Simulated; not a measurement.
SiO₂ (R32) from a database structure, relaxed with r2SCAN. The symmetry is R32 (No. 155, trigonal); a = 7.956 Å, c = 7.849 Å in the conventional setting, 15.94 Å³ an atom. Si has 4 O at 1.61–1.62 Å; O has 2 Si at 1.62 Å; O has 2 Si at 1.61 Å.

```yaml
crystal:
  lattice:
    - [3.97813, 2.29677, 2.61620]
    - [-3.97813, 2.29677, 2.61620]
    - [0.00000, -4.59355, 2.61620]
  atoms:
    - { symbol: Si, position: [0.71534, 0.28466, 0.50000] }
    - { symbol: Si, position: [0.50000, 0.71534, 0.28466] }
    - { symbol: Si, position: [0.28466, 0.50000, 0.71534] }
    - { symbol: O, position: [0.30955, 0.69045, 0.50000] }
    - { symbol: O, position: [0.50000, 0.30955, 0.69045] }
    - { symbol: O, position: [0.69045, 0.50000, 0.30955] }
    - { symbol: O, position: [0.00000, 0.33393, 0.66607] }
    - { symbol: O, position: [0.66607, 0.00000, 0.33393] }
    - { symbol: O, position: [0.33393, 0.66607, 0.00000] }
```

3 runs of the program on this cell differ in the functional (and in the settings that go with it). Levels are in eV from each run's valence top; v1 is the last filled band, c1 the first empty one.

Run A, mean stress -0.1 GPa (compression positive):

| point | v2 | v1 | c1 | c2 |
| --- | --- | --- | --- | --- |
| Γ | -0.38 | -0.02 | 7.46 | 11.09 |
| L | -0.32 | -0.06 | 9.19 | 9.52 |
| T | -0.83 | -0.83 | 10.42 | 10.99 |
| P₀ | -0.75 | -0.42 | 10.31 | 10.90 |
| F | -0.48 | -0.18 | 9.80 | 10.51 |

Run B, mean stress +4.0 GPa (compression positive):

| point | v2 | v1 | c1 | c2 |
| --- | --- | --- | --- | --- |
| Γ | -0.36 | -0.02 | 5.70 | 9.32 |
| L | -0.29 | -0.06 | 7.34 | 7.81 |
| T | -0.78 | -0.78 | 8.75 | 9.21 |
| P₀ | -0.72 | -0.40 | 8.63 | 8.81 |
| F | -0.45 | -0.17 | 8.01 | 8.58 |

Run C, mean stress 0.0 GPa (compression positive):

| point | v2 | v1 | c1 | c2 |
| --- | --- | --- | --- | --- |
| Γ | -0.37 | -0.02 | 6.35 | 9.90 |
| L | -0.30 | -0.06 | 8.03 | 8.44 |
| T | -0.80 | -0.80 | 9.31 | 9.78 |
| P₀ | -0.73 | -0.40 | 9.19 | 9.73 |
| F | -0.46 | -0.17 | 8.68 | 9.42 |

Problem. Match the runs to PBE, r2SCAN, HSE06.

Solution. A is HSE06, B is PBE, C is r2SCAN. In order of the gap: PBE 5.70, r2SCAN 6.35, HSE06 7.46 eV.

Calculated for a static, non-magnetic cell.

The stress of a hybrid is loosely converged in these runs.

The meshes of the hybrids are coarse, so their gaps aren't converged to the digits shown.

Wall times with 9 atoms in the input: PBE band structure, 5 s; r2SCAN single point, 5.2 s; PBE relaxation, 7.9 s; r2SCAN relaxation, 16 s; HSE06 single point, 67 s. They ran on 4 threads of Intel Xeon 6975P-C (Granite Rapids). Launch command: `dft run input.yaml --threads 4 --pin off --max-ram 6451MiB --backend cpu --events-out ev --progress --plain --runs-dir out`. This isn't a like-for-like benchmark. The hosts were shared, and the program was a development build.
